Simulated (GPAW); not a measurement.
AgAu, 2 atoms in the cell. The structure is trigonal, space group R-3m (No. 166). The conventional cell has a = 2.915 Å, b = 2.915 Å, c = 14.192 Å, α = 90.00°, β = 90.00°, γ = 120.00°. Au (site symmetry -3m) is surrounded by 6 Ag at 2.90 Å and 6 Au at 2.92 Å. Ag (site symmetry -3m) has 6 Au at 2.90 Å and 6 Ag at 2.92 Å as nearest neighbours. The cell comes from a database or a generator and needn't be the stable form of this composition.

```yaml
Program: GPAW 26.7.0
Task: equation of state
Functional: LDA
Potentials_or_basis: the program's PAW data sets (release 1.2.1) made for this functional
Cutoff: 600 eV
Basis: pw
k_mesh: 7 × 7 × 7
Occupations: fermi-dirac, width 0.05 eV
Spin: no spin polarisation
Maxiter: 150
Eos_scales: "[0.94, 0.96, 0.98, 1.0, 1.02, 1.04, 1.06]"
```

Potentials or basis: the program's PAW data sets (release 1.2.1) made for this functional, pw.

The run is started by

```bash
$ OMP_NUM_THREADS=1 python run.py
```

Hardware: 1 thread of Arm Neoverse V2, with other jobs on the host.

Q: How long does it take, and how much memory?

A: Wall time 5.9 min on 1 thread of Arm Neoverse V2 (shared host), peak memory 0.33 GiB. Counts: scf iterations 70, plane waves 1104, bands 27, k points 44.
